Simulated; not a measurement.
LuPO4 in the zircon structure

**The experiment.** The Crystallography Open Database holds a measured cell of tetragonal LuPO4 (space group I4_1/amd) at 298.15 K (2009, doi:10.2138/am.2009.2899): a, c = 6.790, 5.956 Å, 11.44 Å³/atom.

Method: PBE, scalar-relativistic; no spin polarisation; PAW, 420 eV, 6×6×6 k-mesh, Gaussian smearing of 0.05 eV; PAW files: the program's generated set soft_2.

```
P Lu O
1.0
    -3.44114    3.44114    2.99860
     3.44114   -3.44114    2.99860
     3.44114    3.44114   -2.99860
P Lu O
2 2 8
Direct
  0.50000 0.50000 0.00000
  0.25000 0.75000 0.50000
  0.75000 0.25000 0.50000
  0.00000 0.00000 0.00000
  0.16114 0.33697 0.82417
  0.58886 0.91303 0.67583
  0.23720 0.91303 0.32417
  0.51280 0.33697 0.17583
  0.66303 0.83886 0.17583
  0.08697 0.76280 0.67583
  0.08697 0.41114 0.32417
  0.66303 0.48720 0.82417
```

The start was a prototype's sites filled with these elements; the Crystallography Open Database holds the compound in this structure.

The geometry was relaxed with PBE and stays fixed; the gap of the first row includes a band path, the others are on their meshes. A negative pressure means that the level wants a smaller cell.

```json
{"level": "PBE", "k-mesh": "6×6×6", "gap (eV)": "5.83", "P (GPa)": "0.0", "f electrons (Löwdin)": "14.00", "rough cost (core-min)": "–"}
{"level": "PBEsol", "k-mesh": "6×6×6", "gap (eV)": "5.69", "P (GPa)": "-5.3", "f electrons (Löwdin)": "14.00", "rough cost (core-min)": "0.5"}
{"level": "PBE with spin–orbit coupling", "k-mesh": "6×6×6", "gap (eV)": "5.83", "P (GPa)": "-0.1", "f electrons (Löwdin)": "14.00", "rough cost (core-min)": "5"}
```

(1) And under r²SCAN (6×6×6, 500 eV): gap, pressure?

(2) And under LDA (6×6×6): gap, pressure?

Answers:

(1) Gap 6.55 eV, pressure -6.1 GPa; cost of the order of 60 core-seconds.

(2) Gap 5.63 eV, pressure -11.0 GPa; cost roughly 29 core-seconds.

**Reading the ladder.**

To first order a pressure P at this geometry moves the equilibrium volume by ΔV/V ≈ P/B0, with B0 = 134 GPa from PBE's equation of state: r²SCAN −6.08/134.1 = −4.5 %, about 11.3 Å³/atom; PBEsol −5.31/134.1 = −4.0 %, about 11.4 Å³/atom; LDA −10.97/134.1 = −8.2 %, about 10.9 Å³/atom (from 11.84). These are estimates, not relaxations, and those over 6 % overshoot where the cell shrinks, since it stiffens.

The database's cell has 11.44 Å³/atom; among these estimates PBEsol comes closest.

The pressures rise from LDA over PBEsol to PBE. The gradient terms favour an uneven density and so weaken the binding; PBEsol's are smaller than PBE's, and LDA has none.

Spin–orbit coupling leaves the gap on the mesh nearly as it is, so the states at the edges carry little orbital momentum on heavy atoms, or both edges shift alike.

**Against experiment.** PBE gives 6.882, 5.997 Å and 11.84 Å³/atom, +3.5 % in volume (+1.1 % in length) from the database's cell. PBE usually overestimates volumes by a few per cent.

Kohn–Sham gaps of semilocal functionals lie under measured ones, often by a third or more.

Pressures are a third of the stress tensor's trace; costs are rough, on shared cores (Arm Neoverse V2).
